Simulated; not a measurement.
## SrPd$_{2}$: enthalpy against pressure

SrPd$_{2}$, Fd-3m, a = 7.857 Å. The structure is a COD entry; whether it is the stable form wasn't checked. The program: r2SCAN, PAW, 500 eV, Γ-centred 8×8×8 mesh on 6 atoms, Gaussian smearing 0.10 eV; no spin polarisation. Cell and atoms are relaxed at each pressure, and no other structure is tried, so the rows at high pressure may lie past a change of phase. y is the enthalpy over the state at zero pressure; there V0 = 20.212 Å³/atom. The pressures are the targets, met within 0.02 GPa.

```
P (GPa) y (eV/atom)
   -3.0      -0.3851
    0.0       0.0000
    3.0       0.3725
    8.0            ?
   15.0       1.7703
   30.0       3.3760
   60.0       6.2947
```

Fit y = c1 P + c2 P² + c3 P³ to the other rows, say what c1 and c2 mean, and predict the missing value.

Least squares on the rows shown. y = 0.12530 P − 0.00051415 P² + 2.9068×10⁻⁶ P³. Since dH/dP = V, c1 is V0: 0.12530 eV/GPa × 160.2 = 20.073 Å³ against 20.212; c2 = −V0/(2B0) gives B0 = 122 GPa, where a Birch–Murnaghan fit to the volumes of the same runs (not shown) gives 90 GPa: a cubic over this range folds the higher terms into c2. Above P = −c2/(3 c3) = 59 GPa the cubic's slope, the volume, would rise with pressure, so the form fails there. At P = 8.0 the fit asked for gives 0.9710 eV/atom. The run gave 0.9706 eV/atom, so the fit is 0.0004 eV/atom too high, within the rms miss on the fitted rows (0.0026 eV/atom).

The mesh isn't the same in all rows (8×8×8, 10×10×10).

Run times: 7 of the runs behind this (inputs of 6 atoms) needed 42 s to 1.9 min of wall time each (median 50 s), on one thread of Arm Neoverse V2 or Intel Xeon 6975P-C (Granite Rapids). For example: r2SCAN cell relaxation, 1.9 min. Launch command: `dft run input.yaml --threads 1 --pin off --max-ram 2560MiB --backend cpu --events-out ev --progress --plain --runs-dir out`. The hosts were shared, and the program was a development build.
